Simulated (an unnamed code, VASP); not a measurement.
**SbPt: VASP beside the unnamed code**

```
Pt Sb
1.0
     4.17422    0.00000    0.00000
    -2.08711    3.61498    0.00000
     0.00000    0.00000    5.54198
Pt Sb
2 2
Direct
  0.00000 0.00000 0.50000
  0.00000 0.00000 0.00000
  0.66667 0.33333 0.75000
  0.33333 0.66667 0.25000
```

Change from the starting cell: volume scaled by 1.04.

Alike in both runs: task single point; functional PBE; k mesh 8 × 8 × 5; occupations fermi-dirac, width 0.05 eV; no spin polarisation.

|  | VASP | unnamed code |
| --- | --- | --- |
| version | VASP 6.6.1 | unnamed code |
| potentials or method | VASP PAW PBE potentials, release 64 (Pt, Sb) | unnamed-code PAW |
| plane-wave cutoff (eV) | 520 | 420 |
| valence electrons in the cell | 30 | 66 |

```csv
,VASP,unnamed code,unnamed code less VASP
gap on the k mesh at the Fermi level (eV),none,none,-
pressure (GPa),3.3,3.7,+0.39
largest component of the traceless stress (GPa),0.33,0.33,+0.004
```

A gap of «none» marks a metal or a gap that the smearing closes. The two sets of potentials don't hold the same shells in valence.

Spin-orbit coupling is left out, which matters for the levels of Pt, Sb.

Run times:

- unnamed code: 2.3 s of wall time on 2 threads of an Arm Neoverse V2, started by `dft run input.yaml --threads 2 --pin off --max-ram 5120MiB --backend cpu --events-out ev --progress --plain --runs-dir out`.

Each time is that of a single run on a host shared with other jobs, which can slow it. A run may also have computed things that aren't shown. The unnamed code was a development build.
